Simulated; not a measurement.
**MnSe: the effect of functional**

The system is MnSe.

```
CELL_PARAMETERS angstrom
0.00000 2.91000 2.91000
2.91000 0.00000 2.91000
2.91000 2.91000 0.00000
ATOMIC_POSITIONS crystal
Se 0.75000 0.75000 0.75000
Mn 0.00000 0.00000 0.00000
```

Alike in all runs:

```yaml
Program: an electronic-structure code
Task: band structure
Potentials_or_basis: all-electron LAPW, scalar-relativistic
Basis_error_allowed: 0.001 eV/atom
k_mesh: 8 × 8 × 8
Occupations: fermi-dirac, width 0.05 eV
Spin: collinear spin, ferromagnetic start
Starting_moments: "[0.0, 4.0] μB"
```

| functional | cutoff | pressure (GPa) | moment (μB) |
| --- | --- | --- | --- |
| PBEsol | 285 eV (chosen from the basis error) | ? | ? |
| LDA | 286 eV (chosen from the basis error) | -3.2 | 4.79 |
| r2SCAN | 285 eV (chosen from the basis error) | 3.3 | 5.00 |

Question: What does the run with functional PBEsol give?

Answer: Pressure -0.3 GPa; moment 4.87 μB.

Caveats: a cell with one magnetic atom can't hold antiferromagnetic order, which such compounds often take.

Wall times with 2 atoms in the input: LDA band structure, 26 s; PBEsol band structure, 28 s; r2SCAN band structure, 43 s. They ran on 2 threads of Arm Neoverse V1. This isn't a like-for-like benchmark. The hosts were shared, so the times are rough. The program was a development build.
